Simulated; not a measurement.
# How far is PAW off for CdAg?

```yaml
crystal:
  lattice:
    - [3.35272, 0.00000, 0.00000]
    - [0.00000, 3.35272, 0.00000]
    - [0.00000, 0.00000, 3.35272]
  atoms:
    - { symbol: Cd, position: [0.50000, 0.50000, 0.50000] }
    - { symbol: Ag, position: [0.00000, 0.00000, 0.00000] }
```

Atom numbers follow the list: Cd1, Ag2.

Conventional cell: a = 3.353 Å, b = 3.353 Å, c = 3.353 Å, α = 90.00°, β = 90.00°, γ = 90.00°. Cd (atom 1) is surrounded by 8 Ag at 2.90 Å. Ag (atom 2) is surrounded by 8 Cd at 2.90 Å.

The cell is the one relaxed in the Materials Project (mp-2642), not relaxed further here; entries there can be hypothetical.

Levels of theory: DFT, PBE, PAW with the program's default frozen-core files, scalar-relativistic; DFT, PBE, all-electron LAPW, scalar-relativistic.

For PAW: a Γ-centred 11×11×11 k mesh, Fermi–Dirac smearing of 0.05 eV, cutoff 420 eV, no spin polarisation. LAPW targets a basis error of 1 meV/atom. The runs share mesh, smearing and spin set-up. Plane-wave (PAW) pressures include the program's estimate of the Pulay term.

Stress and pressure are positive in compression.

Levels count from the Fermi level.

PAW results:

| quantity | PAW |
| --- | --- |
| pressure (GPa) | 2.33 |
| highest filled level at M (eV) | -1.334 |
| lowest empty level at M (eV) | 1.364 |
| highest filled level at Γ (eV) | -4.245 |
| lowest empty level at Γ (eV) | 5.013 |
| highest filled level at X (eV) | -2.805 |
| lowest empty level at X (eV) | 10.179 |

(1) What does full-potential LAPW give for the same quantities?

## Answers

(1) 
```csv
quantity,LAPW
pressure (GPa),2.32
highest filled level at M (eV),-1.334
lowest empty level at M (eV),1.364
highest filled level at Γ (eV),-4.246
lowest empty level at Γ (eV),5.014
highest filled level at X (eV),-2.806
lowest empty level at X (eV),10.186
```

Timing: of two timed runs behind this (inputs of 2 atoms), the shorter took 8.3 s of wall time and the longer 29 s, on one thread of Arm Neoverse N1. Launch command: `dft run input.yaml --threads 1 --pin off --max-ram 2048MiB --backend cpu --events-out ev --progress --plain --runs-dir out`. The hosts were shared with other jobs. The program was a development build.
